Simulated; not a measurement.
Crystal: FeSi2 (Linzhiite).

```
CELL_PARAMETERS angstrom
2.68400 0.00000 0.00000
0.00000 2.68400 0.00000
0.00000 0.00000 5.12800
ATOMIC_POSITIONS crystal
Fe 0.00000 0.00000 0.00000
Si 0.50000 0.50000 0.73000
Si 0.50000 0.50000 0.27000
```

```yaml
Program: an electronic-structure code
Task: relaxation of cell and atoms
Functional: PBE
Potentials_or_basis: built-in PAW
Cutoff: "420 eV (not typed: the program's choice for these potentials)"
k_mesh: 10 × 10 × 5
Occupations: fermi-dirac, width 0.05 eV
Spin: collinear spin, ferromagnetic start
Starting_moments: "[3.0, 0.0, 0.0] μB"
```

At the start: volume 12.31 Å³/atom.

Problem. How do energy, volume and symmetry change on relaxing?

Solution. It ends after 5 steps and the volume is 12.52 Å³/atom (+1.7 %); space group P4/mmm (No. 123, to 0.05 Å); moment 0.10 μB per cell.

Step by step:
```
step  energy change (eV)  largest force (eV/Å)  volume (Å³)
   1              0.0000                0.4622        36.94
   2             -0.0108                0.1779        37.27
   3             -0.0131                0.0006        37.55
   4             -0.0131                0.0006        37.57
   5             -0.0133                0.0005        37.57
```

Final structure:
```xyz
3
Lattice="2.7045 0.0000 0.0000 0.0000 2.7045 0.0000 0.0000 0.0000 5.1365" Properties=species:S:1:pos:R:3 pbc="T T T"
Fe    0.0000    0.0000    0.0000
Si    1.3522    1.3522    3.7382
Si    1.3522    1.3522    1.3983
```

Caveat: the plane-wave basis is chosen anew once the cell has moved, so the energies of steps on either side of that aren't comparable; the starting moments weren't kept.

A run of the PBE cell relaxation behind this (3 atoms in its input) took 26 s (wall time) on one thread of Intel Xeon at 2.3 GHz, with a peak memory of 0.41 GiB. The command was `dft run input.yaml --threads 1 --pin off --max-ram 3584MiB --backend cpu --events-out ev --progress --plain --runs-dir out`. The host was shared, so the time is rough. The program was a development build.
